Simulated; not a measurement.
# Nb2O5: the cost of one run

Method: DFT r2SCAN, scalar-relativistic, plane waves, PAW.

2 further runs of the same task are left out: 2 set aside as unsound or not needed. Runs told in other sessions of the task aren't counted.

## (1) The starting structure

It takes space group C2/m (No. 12, monoclinic). Conventional cell: a = 12.895 Å, b = 3.824 Å, c = 3.983 Å, α = 90.00°, β = 90.70°, γ = 90.00°. Around Nb (site symmetry m) lie 6 O at 1.77 to 2.21 Å. O (site symmetry m) is surrounded by 2 Nb at 1.77 to 2.21 Å. O (site symmetry 2/m) has 2 Nb at 1.90 Å in its first shell of neighbours. Around O (site symmetry m) lie 3 Nb at 1.99 to 2.20 Å.

As a file:

```
Nb O
1.0
     6.44747   -1.91193    0.00769
     6.44747    1.91193    0.00769
    -0.05359    0.00000    3.98238
Nb O
2 5
Direct
  0.85365 0.85365 0.93349
  0.14635 0.14635 0.06651
  0.85121 0.85121 0.48794
  0.14879 0.14879 0.51206
  0.00000 0.00000 0.00000
  0.68479 0.68479 0.00397
  0.31521 0.31521 0.99603
```

It goes back to an entry of the Materials Project, which need not be the stable form.

It is the result of an earlier relaxation at this level (volume 14.03 Å³/atom; gap on the mesh: 2.74 eV).

## (2) Zero of energy

The reference gives a free energy of -11977.3379 eV, pressure 0.00 GPa, largest force 0.001 eV/Å and gap on the mesh 2.74 eV. It was computed beforehand with the settings of the runs below.

## (3) Next: rattled cells

All atoms are moved at random with no net shift, in some cells together with a random strain.

## (4) rms move = 0.413 Å

input.yaml

```yaml
crystal:
  lattice:
    - [6.630066525, -1.5663589658, 0.0666274803]
    - [6.8529703075, 2.3177259308, -0.0121068165]
    - [-0.0437579862, -0.0851220297, 3.8267244447]
  atoms:
    - { symbol: Nb, position: [0.8437049433, 0.8293976408, 1.0750504518] }
    - { symbol: Nb, position: [0.1917603521, 0.0949757276, -0.070430514] }
    - { symbol: O, position: [0.9267622964, 0.8068751752, 0.4701337938] }
    - { symbol: O, position: [0.168208928, 0.1440371055, 0.4819213281] }
    - { symbol: O, position: [-0.0390591279, 0.0134190725, 0.1034989387] }
    - { symbol: O, position: [0.6396560462, 0.7221955913, -0.0490979626] }
    - { symbol: O, position: [0.2689665619, 0.3890996871, 0.9889239642] }
basis:
  ecutwfc: 500
kpoints:
  mp_grid: { grid: [6, 6, 6] }
hamiltonian:
  xc: r2scan
scf:
  occupations: { method: gaussian, width: 0.05 }
output:
  forces: true
  stress: true
  eigenvalues: true
  write_density: true
  write_potential: true
  elf: true
  volumetric_format: npy
```

Launch:

```sh
> dft run input.yaml --threads 2 --pin off --max-ram 5120MiB --backend cpu --events-out ev --progress --plain --runs-dir out
```

**Question.** How long does this run take on 2 threads of Arm Neoverse V2, shared host, and how much memory does it need?

About 59 s, with a peak of 0.83 GiB.
